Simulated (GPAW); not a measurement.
# NiO (Fm-3m) in GPAW: notebook

One crystal, NiO, is run at these levels: PBEsol+D4, BLYP; tasks: equation of state.

Program: GPAW 26.7.0. These are calculated values, not measurements. Logs are shortened: lines on timing, memory, paths and dates and some standing lists are left out, and cuts for length are marked. The log counts tension as positive stress, the text compression.

### Step 1. The crystal as given

The structure is cubic, space group Fm-3m (No. 225). Conventional cell: a = 4.172 Å, b = 4.172 Å, c = 4.172 Å, α = 90.00°, β = 90.00°, γ = 90.00°. Around Ni (site symmetry m-3m) lie 6 O at 2.09 Å. Around O (site symmetry m-3m) lie 6 Ni at 2.09 Å.

### Step 2. Equation of state, PBEsol+D4, collinear spin, ferromagnetic start

Contents of run.py:

```python
from ase.calculators.mixing import SumCalculator
from ase.eos import EquationOfState
from ase.io import Trajectory, read
from ase.units import GPa
from dftd4.ase import DFTD4
from gpaw import GPAW, PW, setup_paths

setup_paths.insert(0, '.')

atoms = read('POSCAR')
atoms.set_initial_magnetic_moments([1.0, 0.0])

traj = Trajectory('eos.traj', 'w')
volumes, energies = [], []
for x in [0.94, 0.96, 0.98, 1.0, 1.02, 1.04, 1.06]:
    a = atoms.copy()
    a.set_cell(atoms.cell * x**(1 / 3), scale_atoms=True)
    calc = GPAW(mode=PW(800),
                xc='PBEsol',
                kpts={'size': (8, 8, 8), 'gamma': True},
                occupations={'name': 'fermi-dirac', 'width': 0.05},
                nbands=22,
                convergence={'density': 1e-05, 'energy': 1e-05},
                maxiter=150,
                txt=f'eos-{x:.2f}.txt')
    a.calc = SumCalculator([calc, DFTD4(method='pbesol')])
    energies.append(a.get_potential_energy())
    volumes.append(a.get_volume())
    p = -a.get_stress()[:3].mean() / GPa
    calc.write(f'eos-{x:.2f}.gpw')
    traj.write(a)
    print(f'{x:.2f} {volumes[-1]:10.4f} A^3 {energies[-1]:14.6f} eV {p:9.3f} GPa', flush=True)

v0, e0, B = EquationOfState(volumes, energies, eos='birchmurnaghan').fit()
print(f'V0 = {v0:.4f} A^3, E0 = {e0:.6f} eV, B0 = {B / GPa:.2f} GPa')
```

Contents of POSCAR:

```
NiO
1.0
    0.0000000000      2.0859016414      2.0859016414
    2.0859016414      0.0000000000      2.0859016414
    2.0859016414      2.0859016414      0.0000000000
Ni O
1 1
Direct
    0.0000000000      0.0000000000      0.0000000000
    0.5000000000      0.5000000000      0.5000000000
```

Potentials or basis: PAW data sets generated in the run's folder for this functional, pw.

On the command line:

```sh
gpaw-setup -f PBEsol Ni O
OMP_NUM_THREADS=1 python run.py
```

Standard output:

```text
__  _  _
 | _ |_)|_||  |
 |__||  | ||/\| - 26.7.0

Input parameters:
  mode=PW(ecut=800.0),
  convergence={'density': 1e-05, 'energy': 1e-05},
  kpts=MonkhorstPack(size=(8, 8, 8), gamma=True),
  maxiter=150,
  nbands=22,
  occupations=Occupations(name='fermi-dirac', width=0.05),
  xc=XC(name='PBEsol')

Diagonalizing LCAO Hamiltonian
Converting LCAO to pw mode

              O

       Ni

Atoms  # Å, Bohr magnetons
|   | symbol |        x |        y |        z |    initial magnetic moments |
|---|--------|----------|----------|----------|-----------------------------|
| 0 |     Ni | 0.000000 | 0.000000 | 0.000000 | ( 0.0000,  0.0000,  1.0000) |
| 1 |      O | 2.043320 | 2.043320 | 2.043320 | ( 0.0000,  0.0000,  0.0000) |

Unit cell  # Å
| periodic |        x |        y |        z |  lengths |    angles |
|----------|----------|----------|----------|----------|-----------|
|      yes | 0.000000 | 2.043320 | 2.043320 | 2.889691 | 60.000000 |
|      yes | 2.043320 | 0.000000 | 2.043320 | 2.889691 | 60.000000 |
|      yes | 2.043320 | 2.043320 | 0.000000 | 2.889691 | 60.000000 |

Number of symmetries: 48
Symmetry operations  # r_c * U_cc + t_c -> r_c
|    | kind |            matrix            |
|----|------|------------------------------|
|  0 |  σ   |  1, 0, 0,  1, 0,-1,  1,-1, 0 |
|  1 |  C2  |  1, 0, 0,  1,-1, 0,  1, 0,-1 |
|  2 |  E   |  1, 0, 0,  0, 1, 0,  0, 0, 1 |
|  3 |  σ   |  1, 0, 0,  0, 0, 1,  0, 1, 0 |
|  4 |  C4  |  1, 0,-1,  1, 0, 0,  1,-1, 0 |
|  5 |  S6  |  1, 0,-1,  1,-1, 0,  1, 0, 0 |
|  6 |  σ   |  1, 0,-1,  0, 1,-1,  0, 0,-1 |
|  7 |  C3  |  1, 0,-1,  0, 0,-1,  0, 1,-1 |
|  8 |  S6  |  1,-1, 0,  1, 0, 0,  1, 0,-1 |
|  9 |  C4  |  1,-1, 0,  1, 0,-1,  1, 0, 0 |
| 10 |  C3  |  1,-1, 0,  0,-1, 1,  0,-1, 0 |
| 11 |  σ   |  1,-1, 0,  0,-1, 0,  0,-1, 1 |
| 12 |  σ   |  0, 1, 0,  1, 0, 0,  0, 0, 1 |
| 13 |  C4  |  0, 1, 0,  0, 1,-1, -1, 1, 0 |
| 14 |  C3  |  0, 1, 0,  0, 0, 1,  1, 0, 0 |
| 15 |  S6  |  0, 1, 0, -1, 1, 0,  0, 1,-1 |
| 16 |  C2  |  0, 1,-1,  1, 0,-1,  0, 0,-1 |
| 17 |  σ   |  0, 1,-1,  0, 1, 0, -1, 1, 0 |
| 18 |  S4  |  0, 1,-1,  0, 0,-1,  1, 0,-1 |
| 19 |  C4  |  0, 1,-1, -1, 1, 0,  0, 1, 0 |
| 20 |  C3  |  0, 0, 1,  1, 0, 0,  0, 1, 0 |
| 21 |  σ   |  0, 0, 1,  0, 1, 0,  1, 0, 0 |
| 22 |  S6  |  0, 0, 1,  0,-1, 1, -1, 0, 1 |
| 23 |  C4  |  0, 0, 1, -1, 0, 1,  0,-1, 1 |
| 24 |  S4  |  0, 0,-1,  1, 0,-1,  0, 1,-1 |
| 25 |  C3  |  0, 0,-1,  0, 1,-1,  1, 0,-1 |
| 26 |  C2  |  0, 0,-1,  0,-1, 0, -1, 0, 0 |
| 27 |  S6  |  0, 0,-1, -1, 0, 0,  0,-1, 0 |
| 28 |  S4  |  0,-1, 1,  1,-1, 0,  0,-1, 0 |
| 29 |  C4  |  0,-1, 1,  0, 0, 1, -1, 0, 1 |
| 30 |  C2  |  0,-1, 1,  0,-1, 0,  1,-1, 0 |
| 31 |  σ   |  0,-1, 1, -1, 0, 1,  0, 0, 1 |
| 32 |  C3  |  0,-1, 0,  1,-1, 0,  0,-1, 1 |
| 33 |  S6  |  0,-1, 0,  0, 0,-1, -1, 0, 0 |
| 34 |  S4  |  0,-1, 0,  0,-1, 1,  1,-1, 0 |
| 35 |  C2  |  0,-1, 0, -1, 0, 0,  0, 0,-1 |
| 36 |  C2  | -1, 1, 0,  0, 1, 0,  0, 1,-1 |
| 37 |  S6  | -1, 1, 0,  0, 1,-1,  0, 1, 0 |
| 38 |  S4  | -1, 1, 0, -1, 0, 1, -1, 0, 0 |
| 39 |  C3  | -1, 1, 0, -1, 0, 0, -1, 0, 1 |
| 40 |  S6  | -1, 0, 1,  0, 0, 1,  0,-1, 1 |
| 41 |  C2  | -1, 0, 1,  0,-1, 1,  0, 0, 1 |
| 42 |  C3  | -1, 0, 1, -1, 1, 0, -1, 0, 0 |
| 43 |  S4  | -1, 0, 1, -1, 0, 0, -1, 1, 0 |
| 44 |  C2  | -1, 0, 0,  0, 0,-1,  0,-1, 0 |
| 45 |  i   | -1, 0, 0,  0,-1, 0,  0, 0,-1 |
| 46 |  σ   | -1, 0, 0, -1, 1, 0, -1, 0, 1 |
| 47 |  C2  | -1, 0, 0, -1, 0, 1, -1, 1, 0 |

BZ-sampling:
  Number of BZ points: 512
  Number of IBZ points: 29

  Monkhorst-Pack size: [8, 8, 8]
  Monkhorst-Pack shift: [0.0625, 0.0625, 0.0625]

K-points  # in reciprocal-cell coordinates
|     |                                coordinates |     weight |
|-----|--------------------------------------------|------------|
|   0 | (  0.00000000,   0.00000000,   0.00000000) | 0.00195312 |
|   1 | (  0.12500000,   0.12500000,   0.00000000) | 0.01171875 |
|   2 | (  0.12500000,   0.12500000,   0.12500000) | 0.01562500 |
|   3 | (  0.25000000,   0.12500000,   0.12500000) | 0.02343750 |
|   4 | (  0.25000000,   0.25000000,   0.00000000) | 0.01171875 |
|   5 | (  0.25000000,   0.25000000,   0.12500000) | 0.04687500 |
|   6 | (  0.25000000,   0.25000000,   0.25000000) | 0.01562500 |
|   7 | (  0.37500000,   0.25000000,  -0.37500000) | 0.04687500 |
|   8 | (  0.37500000,   0.25000000,   0.12500000) | 0.04687500 |
|   9 | (  0.37500000,   0.25000000,   0.25000000) | 0.04687500 |
| ... |                                            |            |
|  28 | (  0.50000000,   0.50000000,   0.50000000) | 0.00781250 |

Plane wave coefficients: 893
Cutoff: 800.0 eV

Spin-components: 2 (collinear spins)
Bands:           22
Projectors:      11
Spin-degeneracy: 1
Datatype:        complex128

Parallelization:
  kpt:    1
  domain: 1
  band:   1

Density:
  Valence electrons: 22.0
  Components: 2
  Grid points: [20 20 20]
  Charge: 0.0  # |e|

Potential:
  Grid points: [20 20 20]

species:
  Ni:
    name:    Nickel
    Z:       28.0
    valence: 16
    core:    12
    charge:  0.0  # [|e|]
    compensation charges:
      type: gauss
      rc: 0.36  # [Å]
      lmax: 2
    cutoffs:
      filter: 2.14  # [Å]
      core: 1.98  # [Å]
    projectors
    | kind |    occ | energy [eV] | rcut [Å] |
    |------|--------|-------------|----------|
    |   4s |  2.000 |      -5.661 |    1.164 |
    |   3p |  6.000 |     -71.261 |    1.207 |
    |   4p |  0.000 |      -1.193 |    1.207 |
    |   3d |  8.000 |      -8.901 |    1.138 |
    |    s |        |      21.550 |    1.164 |
    |    d |        |      18.310 |    1.138 |

    Using partial waves for Ni as LCAO basis

  O:
    name:    Oxygen
    Z:       8.0
    valence: 6
    core:    2
    charge:  0.0  # [|e|]
    compensation charges:
      type: gauss
      rc: 0.21  # [Å]
      lmax: 2
    cutoffs:
      filter: 1.17  # [Å]
      core: 0.83  # [Å]
    projectors
    | kind |    occ | energy [eV] | rcut [Å] |
    |------|--------|-------------|----------|
    |   2s |  2.000 |     -23.808 |    0.688 |
    |   2p |  4.000 |      -8.972 |    0.598 |
    |    s |        |       3.404 |    0.688 |
    |    p |        |      18.239 |    0.598 |
    |    d |        |       0.000 |    0.619 |

    Using partial waves for O as LCAO basis

Reference energy: -43366.555767  # eV

eigensolver:
  PPCG
  Converge bands: occupied
  niter=2

density mixing:
  MSR1-Mixer
  Pratt-step length: 0.05
  Maximum mixing coefficient: 0.75
  Old densities: 10
  SVD Regularization: 0.005
  Good broyden scale: 1.0
  Trust region scale: 1.0
  Backstep threshold: 4.0
  History deletion threshold: 6.0
  Fourier metric: weight=20.0, sigma=0.015

occupation numbers:
  Fermi-Dirac:
    width: 0.0500  # eV

poisson solver:
  ecut: 6400.0  # eV

xc functional:
  name: PBEsol with 2 nearest neighbor stencil

convergence criteria:
- Maximum integral of absolute [dens]ity change: 1e-05 electrons / valence electron
- Maximum [total energy] change in last 3 cyles: 1e-05 eV / valence electron
- Maximum integral of absolute [eigenst]ate change: 4e-08 eV^2 / valence electron
maximum number of iterations: 150

SCF iterations
|iter     | |      energy | eigst |  dens |  magmom |
|---------|-|-------------|-------|-------|---------|
|iter:   1| |  -14.548249 | +0.21 |       |  +1.0004|
|iter:   2| |  -14.457333 | -2.35 | -1.14 |  +0.9896|
|iter:   3| |  -14.230053 | -2.35 | -1.18 |  +0.8394|
|iter:   4| |  -14.277468 | -2.90 | -1.77 |  +0.8057|
|iter:   5| |  -14.225789 | -3.54 | -1.69 |  +0.7945|
|iter:   6| |  -14.229469 | -4.09 | -2.13 |  +0.7617|
|iter:   7| |  -14.229426 | -6.44 | -3.02 |  +0.7681|
|iter:   8| |  -14.229370c| -6.12 | -3.22 |  +0.7804|
|iter:   9| |  -14.229279c| -6.46 | -3.49 |  +0.7933|
|iter:  10| |  -14.229241c| -7.60c| -3.85 |  +0.7972|
|iter:  11| |  -14.229202c| -7.70c| -4.13 |  +0.8006|
|iter:  12| |  -14.229197c| -7.91c| -4.77 |  +0.8013|
|iter:  13| |  -14.229194c| -8.05c| -5.16c|  +0.8016|

Converged in 13 steps
Energy contributions relative to reference atoms: (reference = -43366.555767)

Energy contributions:
  Kinetic:          25.029194
  Coulomb:         -21.156034
  Zero:              0.239853
  External:          0.000000
  Xc:              -18.335245
  Entropy:          -0.013923
  Spinorbit:         0.000000
  ----------------------------
  Free energy:     -14.236156
  Extrapolated:    -14.229194

dipole moment: (-8.208722, -8.208722, -8.208722)  # |e|*Ang

Total magnetic moment: (0.000000, 0.000000, 0.801574)

Local magnetic moments
|        x |        y |        z |
|----------|----------|----------|
| 0.000000 | 0.000000 | 0.686257 |  # Ni   0
| 0.000000 | 0.000000 | 0.083882 |  # O    1

Fermi level: 8.966
Eigenvalues  # (at kpt = [0.000, 0.000, 0.000])
| band index |      eig [eV] | occ [0-1] |      eig [eV] | occ [0-1] |
|------------|---------------|-----------|---------------|-----------|
|          0 |       -54.989 |     1.000 |       -54.173 |     1.000 |
|        ... |               |           |               |           |
|          4 |         5.351 |     1.000 |         5.555 |     1.000 |
|          5 |         5.351 |     1.000 |         5.555 |     1.000 |
|          6 |         5.351 |     1.000 |         5.555 |     1.000 |
|          7 |         6.543 |     1.000 |         6.969 |     1.000 |
|          8 |         6.543 |     1.000 |         6.969 |     1.000 |
|          9 |         6.543 |     1.000 |         6.969 |     1.000 |
[... 8 lines left out ...]
|         18 |        31.967 |     0.000 |        32.196 |     0.000 |
|         19 |        31.967 |     0.000 |        32.196 |     0.000 |
|        ... |               |           |               |           |
|         21 |        35.299 |     0.000 |        35.615 |     0.000 |

No gap
No difference between direct/indirect transitions

Stress tensor  # eV/Ang^3
|         x |         y |         z |
|-----------|-----------|-----------|
| -0.050288 |  0.000000 |  0.000000 |
|  0.000000 | -0.050288 | -0.000000 |
|  0.000000 | -0.000000 | -0.050288 |

# Writing to eos-0.94.gpw (mode='')
```

Wall time 5.5 min (1 thread of Arm Neoverse V1, shared host); peak memory 0.31 GiB.

Results:

```
Equilibrium volume : 8.69 Å³/atom (rough: see the caveat)
Bulk modulus       : 181 GPa (rough)
```

Energy against volume, from the lowest point:
```
volume (Å³/atom)  energy (meV/atom)
           8.531               3.75
           8.713               0.00
           8.894               1.60
           9.076               8.26
           9.257              19.01
           9.439               8.89
           9.620              22.67
```

Caveat: the energies scatter about the fit; the fit is doubtful: noisy points or a state that changes with volume.

### Step 3. Equation of state, BLYP, collinear spin, ferromagnetic start

run.py: that of step 2 with these lines changed.

```diff
@@ -1,2 +1 @@
-from ase.calculators.mixing import SumCalculator
 from ase.eos import EquationOfState
@@ -4,3 +3,2 @@
 from ase.units import GPa
-from dftd4.ase import DFTD4
 from gpaw import GPAW, PW, setup_paths
@@ -9,3 +7,3 @@
 
-atoms = read('POSCAR')
+atoms = read('NiO.cif')
 atoms.set_initial_magnetic_moments([1.0, 0.0])
@@ -18,3 +16,3 @@
     calc = GPAW(mode=PW(800),
-                xc='PBEsol',
+                xc='BLYP',
                 kpts={'size': (8, 8, 8), 'gamma': True},
@@ -23,6 +21,7 @@
                 convergence={'density': 1e-05, 'energy': 1e-05},
+                eigensolver='davidson',
                 maxiter=150,
                 txt=f'eos-{x:.2f}.txt')
-    a.calc = SumCalculator([calc, DFTD4(method='pbesol')])
-    energies.append(a.get_potential_energy())
+    a.calc = calc
+    energies.append(a.get_potential_energy(force_consistent=True))
     volumes.append(a.get_volume())
```

Contents of NiO.cif:

```cif
data_NiO
_cell_length_a 2.94991039
_cell_length_b 2.94991039
_cell_length_c 2.94991039
_cell_angle_alpha 60.00000000
_cell_angle_beta 60.00000000
_cell_angle_gamma 60.00000000
_space_group_name_H-M_alt 'P1'
_space_group_name_Hall 'P 1'
_space_group_IT_number 1
loop_
_space_group_symop_operation_xyz
'x,y,z'
loop_
_atom_site_label
_atom_site_type_symbol
_atom_site_symmetry_multiplicity
_atom_site_Wyckoff_symbol
_atom_site_fract_x
_atom_site_fract_y
_atom_site_fract_z
_atom_site_occupancy
Ni1 Ni 1 a 0.0000000000 0.0000000000 0.0000000000 1
O1 O 1 a 0.5000000000 0.5000000000 0.5000000000 1
```

Potentials or basis: PAW data sets generated in the run's folder for this functional, pw.

On the command line:

```sh
gpaw-setup -f BLYP Ni O
OMP_NUM_THREADS=1 python run.py
```

Wall time 6.7 min (1 thread of Arm Neoverse V1, shared host); peak memory 0.28 GiB.

The run converged. Its results:

```
Equilibrium volume : 9.80 Å³/atom (rough: see the caveat)
Bulk modulus       : 254 GPa (rough)
```

Energy against volume, from the lowest point:
```tsv
volume (Å³/atom)	energy (meV/atom)
8.531	116.60
8.713	87.26
8.894	60.58
9.076	38.11
9.257	20.76
9.439	8.19
9.620	0.00
```

Caveat: the fit is doubtful: noisy points or a state that changes with volume; the minimum lies near or beyond the end of the volumes run.
